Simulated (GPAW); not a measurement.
Here is a GPAW 26.7.0 calculation.

File run.py:

```python
from ase import Atoms
from ase.dft.bandgap import bandgap
from ase.io import write
from ase.units import GPa
from gpaw import GPAW, PW

atoms = Atoms(['Pt', 'Cu'],
              cell=[[1.3622969706, 0.7865225227, 4.24445499],
                    [-1.3622969706, 0.7865225227, 4.24445499],
                    [0.0, -1.5730450454, 4.24445499]],
              scaled_positions=[[0.5, 0.5, 0.5],
                                [0.0, 0.0, 0.0]],
              pbc=True)

calc = GPAW(mode=PW(600),
            xc='LDA',
            kpts={'size': (8, 8, 8), 'gamma': True},
            occupations={'name': 'fermi-dirac', 'width': 0.05},
            nbands=26,
            convergence={'density': 1e-05, 'energy': 1e-05},
            maxiter=150,
            txt='gpaw.txt')
atoms.calc = calc
energy = atoms.get_potential_energy()
forces = atoms.get_forces()
stress = atoms.get_stress()
calc.write('gs.gpw')
write('result.traj', atoms)
print(f'Energy: {energy:.6f} eV')
print('Forces (eV/A):')
print(forces.round(4))
print('Stress (GPa):', (stress / GPa).round(3))
print('Fermi level:', round(calc.get_fermi_level(), 4), 'eV')
print(f'Gap: {bandgap(calc)[0]:.4f} eV, direct: {bandgap(calc, direct=True)[0]:.4f} eV')

path = atoms.cell.bandpath('GLB1,BZGX,QFP1Z,LP', npoints=100, eps=1e-4)
bs_calc = calc.fixed_density(kpts=path, symmetry='off', nbands=37,
                             convergence={'bands': 'CBM+6.0', 'eigenstates': 1e-6}, txt='bands.txt')
bs = bs_calc.band_structure()
bs.write('bs.json')
print(f'Gap on the path: {bandgap(bs_calc)[0]:.4f} eV')
```

Potentials or basis: the program's PAW data sets (release 1.2.1) made for this functional, pw.

Command:

```console
$ OMP_NUM_THREADS=1 python run.py
```

Q: Estimate the pressure.

A: -9.2 GPa.

Q: Estimate the band gap along the path.

A: None (metal or under the smearing width).

Stress tensor (GPa, compression positive):
```
-9.19  0.00  0.00
 0.00 -9.19  0.00
 0.00  0.00 -9.34
```

Caveat: with these Cu and Au data sets, volumes or pressures lay over 1.5 % or 2 GPa off other programs in two to four cells of ten; spin-orbit coupling is left out, which moves the levels of the heavy elements; the program warned that so skewed a cell can give wrong results.

Run time: the LDA band structure behind this (2 atoms in its input) needed 2.5 min of wall time on one thread of Arm Neoverse V1. The host was shared with other jobs.
